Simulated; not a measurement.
YPO4 — O-17 NMR of the central transition

Cell: a computed structure from the Materials Project (it need not be an observed phase), taken as it stands.

```
Y P O
1.0
     6.96041    0.00000    0.00000
    -3.48021    6.02789    0.00000
     0.00000    0.00000    6.29244
Y P O
3 3 12
Direct
  0.50000 0.50000 0.83333
  0.50000 0.00000 0.50000
  0.00000 0.50000 0.16667
  0.50000 0.50000 0.33333
  0.50000 0.00000 0.00000
  0.00000 0.50000 0.66667
  0.44523 0.30440 0.48585
  0.69560 0.14083 0.15251
  0.85917 0.55477 0.81918
  0.55477 0.69560 0.48585
  0.30440 0.85917 0.15251
  0.14083 0.44523 0.81918
  0.14083 0.69560 0.51415
  0.55477 0.85917 0.84749
  0.30440 0.44523 0.18082
  0.85917 0.30440 0.51415
  0.44523 0.14083 0.84749
  0.69560 0.55477 0.18082
```

Atoms are numbered from 1 in the order listed; like atoms form one site, named after its first atom.

Level of theory: DFT, r2SCAN, plane waves and PAW, scalar-relativistic, 500 eV cutoff, Γ-centred 4×4×4 k-points, Fermi–Dirac smearing 0.02 eV.

O-17 has I = 5/2 and Q = -25.58 mb (Pyykkö 2018); at 16.4 T its Larmor frequency is ν₀ = 94.7 MHz. Only the quadrupole interaction is simulated: positions count from each site's isotropic chemical shift, and J coupling is left out, as are shift anisotropy and dipolar coupling, which fast spinning averages.

Question: Simulate the second-order pattern (fast magic-angle spinning, Gaussian broadening 0.2 kHz) of site O (1 P at 1.55 Å; also 2 Y at 2.33–2.50 Å).

Answer: The calculation gives C_Q = -4.88 MHz and η = 0.35, so ν_Q = 0.732 MHz and the centre of gravity lies at -16.6 ppm (-1.57 kHz).

| offset (kHz) | height |
| --- | --- |
| -4.049 | 0 |
| -3.945 | 1 |
| -3.841 | 5 |
| -3.737 | 8 |
| -3.633 | 9 |
| -3.529 | 9 |
| -3.425 | 9 |
| -3.321 | 9 |
| -3.217 | 10 |
| -3.113 | 10 |
| -3.009 | 11 |
| -2.905 | 16 |
| -2.801 | 27 |
| -2.697 | 38 |
| -2.593 | 43 |
| -2.489 | 48 |
| -2.385 | 56 |
| -2.281 | 73 |
| -2.177 | 94 |
| -2.073 | 93 |
| -1.969 | 79 |
| -1.865 | 71 |
| -1.761 | 68 |
| -1.657 | 67 |
| -1.553 | 67 |
| -1.449 | 68 |
| -1.345 | 71 |
| -1.241 | 76 |
| -1.137 | 86 |
| -1.033 | 100 |
| -0.929 | 99 |
| -0.825 | 84 |
| -0.721 | 72 |
| -0.617 | 64 |
| -0.513 | 59 |
| -0.409 | 54 |
| -0.305 | 43 |
| -0.201 | 20 |
| -0.097 | 4 |
| 0.007 | 0 |

At O V_zz points along its bond to P (within 2°).

At this cell the principal stresses reach 5 GPa in size with r2SCAN, which can matter for small gradients. The largest force is 0.5 eV/Å, so the atoms aren't at the calculated equilibrium and relaxing them would move these values.

Hardware: 1 thread of AMD EPYC 9R14 (Zen 4) (x86_64; 16 cores open to the job, memory cap 2.5 GiB, no GPU), a shared host with a load of 0.5 a core. Wall time 38 s, CPU time 38 s, peak memory 1.1 GiB.
